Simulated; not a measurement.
**Deforming GaP**

```
CELL_PARAMETERS angstrom
0.00000 2.72525 2.72525
2.72525 0.00000 2.72525
2.72525 2.72525 0.00000
ATOMIC_POSITIONS crystal
Ga 0.00000 0.00000 0.00000
P 0.75000 0.75000 0.75000
```

Atom numbers follow the list: Ga1, P2.

The geometry is COD entry 9008846, unchecked; take it as a test cell.

Theory: DFT, LDA, all-electron LAPW, scalar-relativistic.

Numerical set-up: a Γ-centred 10×10×10 k mesh, Fermi–Dirac smearing of 0.05 eV, basis error target 0.5 meV/atom, no spin polarisation.

The unchanged cell is at -2.73 GPa.

Semilocal functionals give too small gaps.

x, y and z are the Cartesian axes of the cell as listed; fractional coordinates follow a strain, and an engineering shear is twice the off-diagonal strain component.

(1) One change gave: energy change +2 meV/atom; stress change (xx, yy, zz, yz, xz, xy) 0.04, 0.04, 0.04, 0.89, 0.89, 0.89 GPa, compression positive; change of the force on Ga1 (0.072, 0.072, 0.072) eV/Å; gap on the k mesh 1.45 → 1.35 eV. Which change was it?
A. equal xy, yz and zx engineering shear strains of -1 %
B. equal xy, yz and zx engineering shear strains of +2 %
C. equal xy, yz and zx engineering shear strains of +1 %
D. equal xy, yz and zx engineering shear strains of +3 %
E. equal xy, yz and zx engineering shear strains of -3 %
F. equal xy, yz and zx engineering shear strains of -2 %

Answers

(1) A. For equal xy, yz and zx engineering shear strains of -3 %: energy change +15 meV/atom; stress change (xx, yy, zz, yz, xz, xy) 0.34, 0.34, 0.34, 2.79, 2.79, 2.79 GPa, compression positive; change of the force on Ga1 (0.249, 0.249, 0.249) eV/Å; gap on the k mesh 1.45 → 1.08 eV. For equal xy, yz and zx engineering shear strains of +2 %: energy change +6 meV/atom; stress change (xx, yy, zz, yz, xz, xy) 0.14, 0.14, 0.14, -1.66, -1.66, -1.66 GPa, compression positive; change of the force on Ga1 (-0.118, -0.118, -0.118) eV/Å; gap on the k mesh 1.45 → 1.38 eV. For equal xy, yz and zx engineering shear strains of -2 %: energy change +7 meV/atom; stress change (xx, yy, zz, yz, xz, xy) 0.15, 0.15, 0.15, 1.81, 1.81, 1.81 GPa, compression positive; change of the force on Ga1 (0.155, 0.155, 0.155) eV/Å; gap on the k mesh 1.45 → 1.21 eV. For equal xy, yz and zx engineering shear strains of +1 %: energy change +2 meV/atom; stress change (xx, yy, zz, yz, xz, xy) 0.04, 0.04, 0.04, -0.85, -0.85, -0.85 GPa, compression positive; change of the force on Ga1 (-0.063, -0.063, -0.063) eV/Å; gap on the k mesh 1.45 → 1.43 eV. For equal xy, yz and zx engineering shear strains of +3 %: energy change +14 meV/atom; stress change (xx, yy, zz, yz, xz, xy) 0.31, 0.31, 0.31, -2.44, -2.44, -2.44 GPa, compression positive; change of the force on Ga1 (-0.165, -0.165, -0.165) eV/Å; gap on the k mesh 1.45 → 1.32 eV.

Timing: 7 timed runs behind this (inputs of 2 atoms) took 22 to 36 s of wall time each (median 35 s), on one thread of Arm Neoverse V2 or Intel Xeon Platinum 8375C (Ice Lake). Launch command: `dft run input.yaml --threads 1 --pin off --max-ram 3072MiB --backend cpu --events-out ev --progress --plain --runs-dir out`. The hosts were shared, so the times are rough. The program was a development build.
